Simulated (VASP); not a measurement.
A run of VASP 6.6.1:

POSCAR

```
Li2O
1.0
    0.0000000000      2.3268543819      2.3268543819
    2.3268543819      0.0000000000      2.3268543819
    2.3268543819      2.3268543819      0.0000000000
O Li
1 2
Direct
    0.0000000000      0.0000000000      0.0000000000
    0.2500000000      0.2500000000      0.2500000000
    0.7500000000      0.7500000000      0.7500000000
```

INCAR.step1

```
ALGO     = Normal         # electronic algorithm
EDIFF    = 1E-5           # SCF threshold, eV
ENCUT    = 600            # plane-wave cutoff, eV
GGA      = PE             # functional
ISMEAR   = 0              # smearing method
KPAR     = 4            
LASPH    = True           # aspherical terms in the spheres
LCHARG   = False          # write CHGCAR
LREAL    = False          # projectors in reciprocal space
LWAVE    = True           # write WAVECAR
NELM     = 60             # most SCF steps
PREC     = Accurate       # precision mode
SIGMA    = 0.02           # smearing width, eV
```

File INCAR.step2:

```
ALGO     = Normal         # electronic algorithm
EDIFF    = 1E-6           # SCF threshold, eV
EDIFFG   = -0.01          # ionic threshold
ENCUT    = 600            # plane-wave cutoff, eV
GGA      = PE             # functional
HFSCREEN = 0.2            # screening, 1/A
IBRION   = 2              # ionic algorithm
ISIF     = 3              # what is computed and relaxed
ISMEAR   = 0              # smearing method
ISTART   = 1            
KPAR     = 4            
LASPH    = True           # aspherical terms in the spheres
LCHARG   = False          # write CHGCAR
LHFCALC  = True           # exact exchange
LREAL    = False          # projectors in reciprocal space
LWAVE    = False          # write WAVECAR
NELM     = 60             # most SCF steps
NSW      = 40             # ionic steps
PREC     = Accurate       # precision mode
PRECFOCK = Fast         
SIGMA    = 0.02           # smearing width, eV
```

Contents of KPOINTS:

```
k-points
0
Gamma
  6 6 6
```

Potentials or basis: VASP PAW PBE potentials, release 64 (O, Li_sv).

Launch:

```bash
$ cat potpaw_PBE.64/O/POTCAR potpaw_PBE.64/Li_sv/POTCAR > POTCAR
$ cp INCAR.step1 INCAR
$ mpirun -np 4 vasp_std > vasp.out
$ cp INCAR.step2 INCAR
$ mpirun -np 4 vasp_std > vasp.out
```

Hardware: 4 MPI ranks on Intel(R) Xeon(R) Platinum 8559C (Emerald Rapids), with other jobs on the host.

**Question.** How long does it take, and how much memory?

**Answer.** It took 110 s on 4 MPI ranks on Intel(R) Xeon(R) Platinum 8559C (Emerald Rapids), on a shared host, peak memory 0.24 GiB a rank. Counts: scf iterations 28, k points 16, ion steps 3.
